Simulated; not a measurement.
# HgI2: the band gap up the ladder of functionals

An exercise on one series of results from a longer session: the logs are not shown, and one member is left open.

Code: an electronic-structure code. PAW datasets, plane waves. Calculated at 0 K for a non-magnetic cell.

## The system as given

The cell was relaxed beforehand with r2SCAN+rVV10.

The symmetry is Cmc2_1 (No. 36, orthorhombic); a = 4.593 Å, b = 7.445 Å, c = 13.772 Å in the conventional setting, 39.25 Å³ an atom. Near Hg stand 2 I at 2.66 Å; near I stand 1 Hg at 2.66 Å.

As a file:

```cif
data_structure
_symmetry_space_group_name_H-M 'Cmc2_1'
_symmetry_Int_Tables_number 36
_cell_length_a 4.5934
_cell_length_b 7.4448
_cell_length_c 13.7720
_cell_angle_alpha 90.000
_cell_angle_beta 90.000
_cell_angle_gamma 90.000
_cell_volume 470.96
loop_
_atom_site_label
_atom_site_type_symbol
_atom_site_symmetry_multiplicity
_atom_site_Wyckoff_symbol
_atom_site_fract_x
_atom_site_fract_y
_atom_site_fract_z
_atom_site_occupancy
Hg1 Hg 4 a 0.50000 0.15289 0.99896 1
I1 I 4 a 0.50000 0.10495 0.36530 1
I2 I 4 a 0.50000 0.58848 0.63244 1
```

The first run:

Input file input.yaml:

```yaml
crystal:
  lattice:
    - [2.2967032316, -3.7223994784, 0.0]
    - [2.2967032316, 3.7223994784, 0.0]
    - [0.0, 0.0, 13.7719697358]
  atoms:
    - { symbol: Hg, position: [0.6528890793, 0.3471109207, 0.0010421954] }
    - { symbol: Hg, position: [0.3471109207, 0.6528890793, 0.5010421954] }
    - { symbol: I, position: [0.6049490113, 0.3950509887, 0.6346995453] }
    - { symbol: I, position: [0.3950509887, 0.6049490113, 0.1346995453] }
    - { symbol: I, position: [0.0884815809, 0.9115184191, 0.3675592594] }
    - { symbol: I, position: [0.9115184191, 0.0884815809, 0.8675592594] }
kpoints:
  mp_grid: { grid: [6, 6, 2] }
  band_path:
    path:
      - [[0.0, 0.0, 0.0], [0.5, -0.5, -1.510114651409e-18], [0.6548291793338, -0.3451708206662, -1.510114651409e-18]]
      - [[0.3451708206662, 0.3451708206662, 2.453611771378e-33], [0.0, 0.0, 0.0], [1.115239947987e-36, -7.049791330855e-36, -0.5], [0.3451708206662, 0.3451708206662, -0.5]]
      - [[0.6548291793338, -0.3451708206662, -0.5], [0.5, -0.5, -0.5], [0.5, -0.5, -1.510114651409e-18]]
      - [[0.0, 0.0, 0.0], [0.5, -5.461135189097e-18, -7.550573257044e-19], [0.5, -5.516902808831e-18, -0.5], [1.115239947987e-36, -7.049791330855e-36, -0.5], [0.5, -0.5, -0.5]]
    npoints: 10
hamiltonian:
  xc: pbe
scf:
  occupations: { method: fermi_dirac, width: 0.02 }
  n_extra_bands: 5
output:
  forces: true
  stress: true
  eigenvalues: true
  write_density: true
  write_potential: true
  elf: true
  volumetric_format: npy
```

Launch:

```sh
$ dft run input.yaml --threads 2 --pin off --max-ram 18432MiB --backend cpu --events-out ev --progress --plain --runs-dir out
```

Steps of the session up to this table: Band structure with PBE; r2SCAN at the same geometry; HSE06 at the same geometry; PBE+SOC; Single point with PBE0; Single point with LDA; DDH-PBE0 at the same geometry; LC-ωPBE at the same geometry.

One of the session's tables, all rows but one given; the rest of the session is left out.

| level | gap (eV) |
| --- | --- |
| PBE | 1.82 |
| r2SCAN | 2.10 |
| HSE06 | 2.72 |
| PBE+SOC | 1.60 |
| PBE0 | ? |
| LDA | 1.69 |
| DDH-PBE0 | 2.96 |
| LC-ωPBE | 7.46 |

Estimate the missing values for PBE0.

**Answer.** gap (eV): 3.41. In the column «gap (eV)» it lies between DDH-PBE0 (2.96) and LC-ωPBE (7.46).

Meshes: PBE 6×6×2, r2SCAN 6×6×2, HSE06 4×4×2, PBE+SOC 6×6×2, PBE0 4×4×2, LDA 6×6×2, DDH-PBE0 4×4×2, LC-ωPBE 4×4×2.

In words: PBE+SOC gives the least gap, 1.60 eV, and LC-ωPBE the largest, 7.46 eV. Against HSE06, PBE is short by 0.90 eV, at 67 % of it, and r2SCAN 77 %. PBE0 lies 0.70 eV above HSE06, which differs from it by screening the long-range exchange.

Limits of these values: Warnings in the runs' records: stress scf threshold loose, stress exchange threshold loose.

Time and hardware: 8 timed runs behind this (inputs of 6 atoms) needed 16 to 97 s of wall time each (median 42 s), on 2 threads of AMD EPYC 7R13 (Zen 3), plus one NVIDIA H100 GPU for 5 of the runs. Among them: LDA single point, 16 s on 2 threads; r2SCAN single point, 26 s on 2 threads; PBE band structure, 35 s on 2 threads; LC-wPBE single point, 48 s on one NVIDIA H100 GPU, with 2 threads; PBE0 single point, 81 s on one NVIDIA H100 GPU, with 2 threads; HSE06 single point, 97 s on one NVIDIA H100 GPU, with 2 threads. This isn't a like-for-like benchmark. The hosts were shared, and the program was a development build.
